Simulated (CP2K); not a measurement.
# InAs (P6_3mc) in CP2K: notebook, part 2 of 2

CP2K 2026.2.

## (4) Single point, PBE

inas_scf.inp reads:

```
&GLOBAL
  PROJECT inas_scf
  RUN_TYPE ENERGY_FORCE
  PRINT_LEVEL LOW
&END GLOBAL
&FORCE_EVAL
  METHOD QS
  STRESS_TENSOR ANALYTICAL
  &DFT
    BASIS_SET_FILE_NAME BASIS_MOLOPT_UZH
    POTENTIAL_FILE_NAME POTENTIAL_UZH
    &MGRID
      CUTOFF 450
      REL_CUTOFF 60
      NGRIDS 5
    &END MGRID
    &QS
      METHOD GPW
      EPS_DEFAULT 1.0E-10
    &END QS
    &KPOINTS
      SCHEME MONKHORST-PACK 7 7 4
      GAMMA_CENTERED T
      SYMMETRY T
      SYMMETRY_BACKEND SPGLIB
    &END KPOINTS
    &SCF
      SCF_GUESS ATOMIC
      EPS_SCF 1.0E-6
      MAX_SCF 100
      ADDED_MOS 14
      CHOLESKY OFF
      EPS_EIGVAL 1.0E-7
      &DIAGONALIZATION ON
        ALGORITHM STANDARD
      &END DIAGONALIZATION
      &MIXING ON
        METHOD BROYDEN_MIXING
        ALPHA 0.4
        BETA 1.5
        NBUFFER 8
      &END MIXING
      &SMEAR ON
        METHOD GAUSSIAN
        SIGMA [eV] 0.017
      &END SMEAR
    &END SCF
    &XC
      &XC_FUNCTIONAL PBE
      &END XC_FUNCTIONAL
    &END XC
    &PRINT
      &KPOINTS ON
      &END KPOINTS
      &MULLIKEN ON
      &END MULLIKEN
      &MO ON
        ENERGIES T
        OCCUPATION_NUMBERS T
        &EACH
          QS_SCF 0
        &END EACH
        ADD_LAST NUMERIC
      &END MO
      &LOWDIN ON
      &END LOWDIN
      &HIRSHFELD ON
        SHAPE_FUNCTION DENSITY
      &END HIRSHFELD
      &E_DENSITY_CUBE ON
        STRIDE 1
      &END E_DENSITY_CUBE
      &V_HARTREE_CUBE ON
        STRIDE 1
      &END V_HARTREE_CUBE
      &ELF_CUBE ON
        STRIDE 1
      &END ELF_CUBE
    &END PRINT
  &END DFT
  &SUBSYS
    &CELL
      ABC 4.3113997005 4.3113997005 7.0887855800
      ALPHA_BETA_GAMMA 90.0000000000 90.0000000000 120.0000000006
      PERIODIC XYZ
    &END CELL
    &COORD
      SCALED
      In  0.3333333333 0.6666666667 0.0005881400
      In  0.6666666667 0.3333333333 0.5005881400
      As  0.3333333333 0.6666666667 0.3749118600
      As  0.6666666667 0.3333333333 0.8749118600
    &END COORD
    &KIND In
      BASIS_SET TZVP-MOLOPT-PBE-GTH-q13
      POTENTIAL GTH-PBE-q13
    &END KIND
    &KIND As
      BASIS_SET TZVP-MOLOPT-PBE-GTH-q5
      POTENTIAL GTH-PBE-q5
    &END KIND
    &PRINT
      &ATOMIC_COORDINATES ON
      &END ATOMIC_COORDINATES
      &CELL ON
      &END CELL
    &END PRINT
  &END SUBSYS
  &PRINT
    &FORCES ON
    &END FORCES
    &STRESS_TENSOR ON
    &END STRESS_TENSOR
  &END PRINT
&END FORCE_EVAL
```

Potentials or basis: POTENTIAL_UZH In GTH-PBE-q13, As GTH-PBE-q5; TZVP-MOLOPT-PBE-GTH basis.

On the command line:

```
$ OMP_NUM_THREADS=1 cp2k.psmp -i inas_scf.inp -o inas_scf.out
```

inas_scf.out:

```text

 CP2K| version string:                                       CP2K version 2026.2
 CP2K| Input file name                                              inas_scf.inp

 GLOBAL| Force Environment number                                              1
 GLOBAL| Basis set file name                                    BASIS_MOLOPT_UZH
 GLOBAL| Potential file name                                       POTENTIAL_UZH
 GLOBAL| MM Potential file name                                     MM_POTENTIAL
 GLOBAL| Coordinate file name                                      __STD_INPUT__
 GLOBAL| Method name                                                        CP2K
 GLOBAL| Project name                                                   inas_scf
 GLOBAL| Run type                                                   ENERGY_FORCE
 GLOBAL| FFT library                                                       FFTW3
[... 8 lines left out ...]
 GLOBAL| CPU model name                                                  UNKNOWN

 CELL| Volume [angstrom^3]:                                           114.114031
 CELL| Vector a [angstrom]:       4.311     0.000     0.000   |a| =     4.311400
 CELL| Vector b [angstrom]:      -2.156     3.734     0.000   |b| =     4.311400
 CELL| Vector c [angstrom]:       0.000     0.000     7.089   |c| =     7.088786
 CELL| Angle (b,c), alpha [degree]:                                    90.000000
 CELL| Angle (a,c), beta  [degree]:                                    90.000000
 CELL| Angle (a,b), gamma [degree]:                                   120.000000
 CELL| Numerically orthorhombic:                                              NO
 CELL| Periodicity                                                           XYZ

 CELL_REF| Volume [angstrom^3]:                                       114.114031
 CELL_REF| Vector a [angstrom     4.311     0.000     0.000   |a| =     4.311400
[... 721 lines left out ...]
      4       As     2       5.000          5.202                        -0.202

  Total Charge                                                           -0.000
 !-----------------------------------------------------------------------------!

 LOWDIN POPULATION ANALYSIS

 #  Atom  Element  Kind  Atomic population                           Net charge
       1     In       1         13.655774                             -0.655774
       2     In       1         13.655645                             -0.655645
       3     As       2          4.344399                              0.655601
       4     As       2          4.344182                              0.655818
 # Total charge                             36.000000                  0.000000

               ----- ELF is computed on the real space grid -----

 ELF is written in Cube    file format to the file:

 inas_scf-ELF_S1-1_0.cube

 ENERGY| Total FORCE_EVAL ( QS ) energy [hartree]           -125.296967365036693

 FORCES| Atomic forces [hartree/bohr]
 FORCES|   Atom     x               y               z               |f|
 FORCES|      1 -1.08132364E-07  7.92157001E-08  2.99441148E-04   2.99441178E-04
 FORCES|      2  1.08230591E-07 -7.72256537E-08  2.99459505E-04   2.99459534E-04
 FORCES|      3 -1.46014564E-09  1.15851919E-08 -2.92582209E-04   2.92582210E-04
 FORCES|      4  1.35793113E-09 -1.35638759E-08 -2.92575056E-04   2.92575056E-04
 FORCES| Sum    -3.98662543E-12  1.13624075E-11  1.37433873E-05
 FORCES| Total atomic force                                       1.37433873E-05

 STRESS| Analytical stress tensor [bar]
 STRESS|                        x                   y                   z
 STRESS|      x        2.45028711908E+04   9.77208658083E-02  -8.17473738692E-05
 STRESS|      y        9.77208658083E-02   2.45031396939E+04  -2.12985745542E-02
 STRESS|      z       -8.17473738692E-05  -2.12985745542E-02   2.39517253207E+04
 STRESS| 1/3 Trace                                             2.43192454018E+04
 STRESS| Determinant                                           1.43805506304E+13

 STRESS| Eigenvectors and eigenvalues of the analytical stress tensor [bar]
 STRESS|                        1                   2                   3
 STRESS| Eigenvalues   2.39517253198E+04   2.45028393917E+04   2.45031714938E+04
 STRESS|      x           0.000000141474      0.950919849733      0.309437294752
 STRESS|      y           0.000038625327     -0.309437294526      0.950919849022
 STRESS|      z           0.999999999254      0.000011817586     -0.000036773368
```

What came out:

| Item | Value |
| --- | --- |
| Free energy | -3409.5039 eV |
| Pressure | 2.4 GPa |
| Largest force | 0.015 eV/Å |
| Band gap on the k mesh | none (metal or under the smearing width) |
| Mulliken charges | In +0.22; As -0.22 e |
| Hirshfeld charges | In +0.20; As -0.20 e |

Forces in eV/Å, atoms in the order of the input:
```
In   0.000  0.000  0.015
In   0.000  0.000  0.015
As   0.000  0.000 -0.015
As   0.000  0.000 -0.015
```

Levels at points of the mesh, in eV from the Fermi level:
```tsv
k point	band 15	band 16	band 17	band 18	band 19	band 20	band 21	band 22
(0.00, 0.00, 0.00)	-1.02	-0.37	-0.10	0.00	0.00	0.65	3.74	3.74
(0.00, 0.00, 0.50)	-0.56	-0.56	-0.56	-0.56	1.19	1.19	4.39	4.39
```

Caveat: Mulliken charges move with the basis; the basis of atomic orbitals isn't converged, which shifts pressures, moduli and gaps.

## (5) Single point, PBE

Changes to inas_scf.inp since step 4:

```diff
@@ -14,3 +14,3 @@
       REL_CUTOFF 60
-      NGRIDS 5
+      NGRIDS 4
     &END MGRID
@@ -44,3 +44,3 @@
         METHOD GAUSSIAN
-        SIGMA [eV] 0.017
+        SIGMA [eV] 0.018000000000000002
       &END SMEAR
@@ -69,11 +69,2 @@
       &END HIRSHFELD
-      &E_DENSITY_CUBE ON
-        STRIDE 1
-      &END E_DENSITY_CUBE
-      &V_HARTREE_CUBE ON
-        STRIDE 1
-      &END V_HARTREE_CUBE
-      &ELF_CUBE ON
-        STRIDE 1
-      &END ELF_CUBE
     &END PRINT
@@ -82,4 +73,5 @@
     &CELL
-      ABC 4.3113997005 4.3113997005 7.0887855800
-      ALPHA_BETA_GAMMA 90.0000000000 90.0000000000 120.0000000006
+      A 4.3113997005 0.0000000000 0.0000000000
+      B -2.1556998503 3.7337816665 0.0000000000
+      C 0.0000000000 0.0000000000 7.0887855800
       PERIODIC XYZ
```

On the command line:

```
$ OMP_NUM_THREADS=1 cp2k.psmp -i inas_scf.inp -o inas_scf.out
```

It converged, with:

| Item | Value |
| --- | --- |
| Free energy | -3409.5039 eV |
| Pressure | 2.4 GPa |
| Largest force | 0.015 eV/Å |
| Band gap on the k mesh | none (metal or under the smearing width) |
| Mulliken charges | In +0.22; As -0.22 e |
| Hirshfeld charges | In +0.20; As -0.20 e |

Forces on the atoms (eV/Å):
```
In   0.000  0.000  0.015
In   0.000  0.000  0.015
As   0.000  0.000 -0.015
As   0.000  0.000 -0.015
```

Levels at points of the mesh, in eV from the Fermi level:
```csv
k point,band 15,band 16,band 17,band 18,band 19,band 20,band 21,band 22
"(0.00, 0.00, 0.00)",-1.02,-0.37,-0.10,0.00,0.00,0.65,3.74,3.74
"(0.00, 0.00, 0.50)",-0.56,-0.56,-0.56,-0.56,1.19,1.19,4.39,4.39
```

Caveat: Mulliken charges move with the basis; the basis of atomic orbitals isn't converged, which shifts pressures, moduli and gaps.

## (6) Summary

| smearing | NGRIDS | gap on the mesh (eV) | pressure (GPa) | largest force (eV/Å) |
| --- | --- | --- | --- | --- |
| gaussian 0.015 eV | 4 | none | 2.4 | 0.02 |
| gaussian 0.016 eV | 4 | none | 2.4 | 0.02 |
| gaussian 0.017 eV | 5 | none | 2.4 | 0.02 |
| gaussian 0.018 eV | 4 | none | 2.4 | 0.02 |

Alike in all rows: task single point; level PBE; potentials or basis POTENTIAL_UZH In GTH-PBE-q13, As GTH-PBE-q5; TZVP-MOLOPT-PBE-GTH basis; no spin polarisation; cell as given; k mesh 7 × 7 × 4.

Caveats: the basis of atomic orbitals isn't converged, which shifts pressures, moduli and gaps.

Total energies depend on the potentials used, so only differences within one code and one set of settings carry meaning.
